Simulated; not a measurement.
**Rb$_{2}$Te: strain energy, fitted**

Rb$_{2}$Te, Fm-3m, a = 8.426 Å. The structure is a Materials Project entry; whether it is the stable form wasn't checked. The program: PBEsol, PAW, 420 eV, Γ-centred 6×6×4 mesh on 6 atoms, Gaussian smearing 0.02 eV; no spin polarisation. Series: strain along c alone, the other axes held, atoms fixed by symmetry; x is the strain in per cent. The axes a, b, c are those of the computed cell (5.958, 5.958, 8.426 Å), along [1 1 0], [-1 1 0], [0 0 1] of the cell named above. y is the free energy over the unstrained cell, V0 = 49.849 Å³/atom.

```
x (%) y (meV/atom)
 -4.5          7.31
 -3.0          3.31
 -1.5          0.89
  0.0          0.00
  1.5          0.59
  3.0             ?
  4.5          6.05
```

Problem. Fit y = c2 x² + c3 x³ to the other rows, turn c2 into a modulus, and predict the missing energy.

Solution. Least squares on the rows shown. y = 0.3313 x² − 0.007183 x³. In eV per unit strain² c2 is 3.313; this is C33 with relaxed ions (E = ½ C33 V0 ε²): 2 × 3.313 × 160.2 / (49.849) = 21 GPa. The unstrained cell keeps some stress along the strain, worth a slope of -0.09 meV/atom per %, which the form leaves out. With a term in x⁴ added, the coefficient of x² becomes 0.3524, 6 % more, which shows how far this figure hangs on the form. At x = 3.0 the fit asked for gives 2.79 meV/atom. The run gave 2.63 meV/atom, so the fit is 0.16 meV/atom too high, within twice the rms miss on the fitted rows (0.10 meV/atom).

Cost: 14 of the runs behind this (inputs of 6 atoms) took 20 to 75 s of wall time each (median 43 s), on one thread (processor not recorded). Launch command: `dft run input.yaml --threads 1 --pin off --max-ram 1331MiB --backend cpu --events-out ev --progress --plain --runs-dir out`. The program was a development build.
